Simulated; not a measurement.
B vacancy in LaNiBN

All numbers are calculated (PBEsol, no spin polarisation, no spin-orbit coupling; PAW set soft_2, 420 eV, k-mesh 4×4×3 shifted by half a step), not measured.

The relaxed host crystal (no gap at this level of theory):

```cif
data_structure
_symmetry_space_group_name_H-M 'P 1'
_symmetry_Int_Tables_number 1
_cell_length_a 3.7135
_cell_length_b 3.7135
_cell_length_c 7.3304
_cell_angle_alpha 90.000
_cell_angle_beta 90.000
_cell_angle_gamma 90.000
_cell_volume 101.08
loop_
_atom_site_label
_atom_site_type_symbol
_atom_site_fract_x
_atom_site_fract_y
_atom_site_fract_z
_atom_site_occupancy
La1 La 0.50000 0.00000 0.17698 1
La2 La 0.00000 0.50000 0.82302 1
Ni1 Ni 0.00000 0.00000 0.50000 1
Ni2 Ni 0.50000 0.50000 0.50000 1
B1 B 0.00000 0.50000 0.36189 1
B2 B 0.50000 0.00000 0.63811 1
N1 N 0.00000 0.50000 0.16447 1
N2 N 0.50000 0.00000 0.83553 1
```

Supercell of 16 atoms, rows of the matrix [[1,-1,0],[1,1,0],[0,0,1]] times the cell vectors; B vacancy at (0.000, 0.500, 0.362) in fractions of the cell above. Atoms are relaxed at the host's cell, from a start shaken by 0.05 Å near the defect. The cell loses 1 of its 4 B, so this is a heavily defective crystal.

Distances from the empty B site (Å), by shell of the perfect crystal:

```
shell  perfect crystal  relaxed, charge 0
  1 N             1.45               1.58
 4 Ni             2.11               2.14
```

```
charge  gap of the cell on the mesh (eV)
     0                              0.00
```

Formation energy of the neutral defect: 2.54 eV, taking atoms from and to the elements' standard states (no corrections for gases), so it belongs to those chemical potentials alone.

Caveats: a metal with Cr, Mn, Fe, Co or Ni was run without spin, and may be magnetic; small supercell, so energies and levels can be off by tenths of an eV; one random start near the defect, so other minima are possible.

Wall-clock times, where recorded: PBEsol single point (16 atoms), 1.7 s; PBEsol cell relaxation (2 runs, 8 atoms), 21 to 26 s each; PBEsol relaxation (15 atoms), 45 s. They ran on 8 threads of Intel Xeon Platinum 8259CL (Skylake/Cascade Lake). Launch command: `dft run input.yaml --threads 8 --pin off --max-ram 14336MiB --backend cpu --events-out ev --progress --plain --runs-dir out`. Each time covers all that its run computed. The machines were shared with other jobs. The program was a development build.
